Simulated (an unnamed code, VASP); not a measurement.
# Two plane-wave programs on TiNi

```
Ti Ni
1.0
     3.01437    0.00000    0.00000
     0.00000    3.01437    0.00000
     0.00000    0.00000    3.01437
Ti Ni
1 1
Direct
  0.50000 0.50000 0.50000
  0.00000 0.00000 0.00000
```

Alike in both runs: functional PBE; k mesh 14 × 14 × 14; occupations fermi-dirac, width 0.15 eV; no spin polarisation.

The unnamed code relaxed the structure, and its values are those at the end. VASP's run is a single point on that final structure, the one shown.

```csv
,VASP,unnamed code
version,VASP 6.6.1,unnamed code
potentials or method,"VASP PAW PBE potentials, release 64 (Ti_sv, Ni)","scalar-relativistic, plane waves, PAW"
plane-wave cutoff (eV),520,420
valence electrons in the cell,22,30
```

The unnamed code gave:

```
gap on the k mesh at the Fermi level (eV) : none
pressure (GPa)                            : 0.0
```

**Question.** Which values does VASP return?

**Answer.** gap on the k mesh at the Fermi level (eV): none; pressure (GPa): -0.2.

A gap of «none» marks a metal or a gap that the smearing closes. The two sets of potentials don't hold the same shells in valence.

Spin polarisation is off, so any magnetic state and its effect on volume and gap are missing.
